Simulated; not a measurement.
Runs of the program on Mn3Si. The structure is cubic, space group Fm-3m (No. 225). Conventional cell: a = 5.722 Å, b = 5.722 Å, c = 5.722 Å, α = 90.00°, β = 90.00°, γ = 90.00°. Mn (site symmetry -43m) is surrounded by 4 Mn at 2.48 Å and 4 Si at 2.48 Å. Around Mn (site symmetry m-3m) lie 8 Mn at 2.48 Å. Si (site symmetry m-3m) has 8 Mn at 2.48 Å as nearest neighbours.

```tsv
task	level	cell	k mesh	smearing	atoms under strain	points for each segment of the path	gap on the mesh (eV)	pressure (GPa)	moment (μB)	relaxed volume (Å³/atom)
relaxation of cell and atoms	PBE	relaxed	8 × 8 × 8	fermi-dirac 0.05 eV	-	-	none	0.0	1.02	(b)
relaxation of cell and atoms	LDA	relaxed	8 × 8 × 8	fermi-dirac 0.05 eV	-	-	none	0.0	1.42	10.37
elastic constants	PBE	as given	6 × 6 × 6	fermi-dirac 0.05 eV	relaxed	-	none	-8.2	1.02	-
elastic constants	PBEsol	as given	6 × 6 × 6	fermi-dirac 0.05 eV	clamped	-	none	(c)	1.03	-
phonons	PBEsol	as given	6 × 6 × 6	fermi-dirac 0.05 eV	-	-	none	-	1.03	-
band structure	LDA	as given	8 × 8 × 8	fermi-dirac 0.05 eV	-	14	none	-23.3	1.04	-
relaxation of cell and atoms	RPBE	relaxed	8 × 8 × 8	fermi-dirac 0.05 eV	-	-	-	0.0	1.01	11.51
band structure	revPBE	as given	8 × 8 × 8	fermi-dirac 0.05 eV	-	14	none	-4.5	(a)	-
relaxation of cell and atoms	revPBE	relaxed	8 × 8 × 8	fermi-dirac 0.05 eV	-	-	-	0.0	1.01	(d)
band structure	PBE	as given	8 × 8 × 8	fermi-dirac 0.05 eV	-	14	none	-8.1	1.01	-
single point	PBE	as given	8 × 8 × 8	gaussian 0.011 eV	-	-	none	-8.0	1.01	-
```

Alike in all rows: potentials or basis built-in PAW; spin collinear, ferromagnetic start; cutoff (eV) 420.

Problem. Fill in the values left out.

Solution. (a) 1.00; (b) 11.22; (c) -16.0; (d) 11.44.

Caveats: the starting moments weren't kept (some runs); the PAW data sets come from PBE, with cores solved anew for the run's functional, which leaves a small shift of forces and pressure (some runs); the plane-wave basis is chosen anew once the cell has moved, so the energies of steps on either side of that aren't comparable (some runs); the cell is more than 3 GPa from zero pressure, which shifts response properties (some runs); elastic constants of metals need much finer meshes, so these are rough (some runs); so large a pressure means that the cell lies far from this level's equilibrium, or that cutoff or potentials fall short (some runs); the volume moved by -11 % from the deposited cell, more than functionals usually miss (some runs).

A gap of «none» marks a metal or a gap under the smearing width.

Run times: 11 timed runs behind this took 3.8 to 19 s of wall time each (median 9.7 s), on 2 threads of AMD EPYC 9R45 (Zen 5) or Intel Xeon 6975P-C (Granite Rapids). Among them: PBE band structure (4 atoms), 3.8 s; revPBE band structure (4 atoms), 7.3 s; revPBE cell relaxation (4 atoms), 9.6 s; PBEsol elastic-constant run (4 atoms), 10 s; PBEsol phonon run, 13 s; PBE elastic-constant run (4 atoms), 19 s. Launch command: `dft run input.yaml --threads 2 --pin off --max-ram 5632MiB --backend cpu --events-out ev --progress --plain --runs-dir out`. This isn't a like-for-like benchmark. The hosts were shared, so the times are rough. The program was a development build.
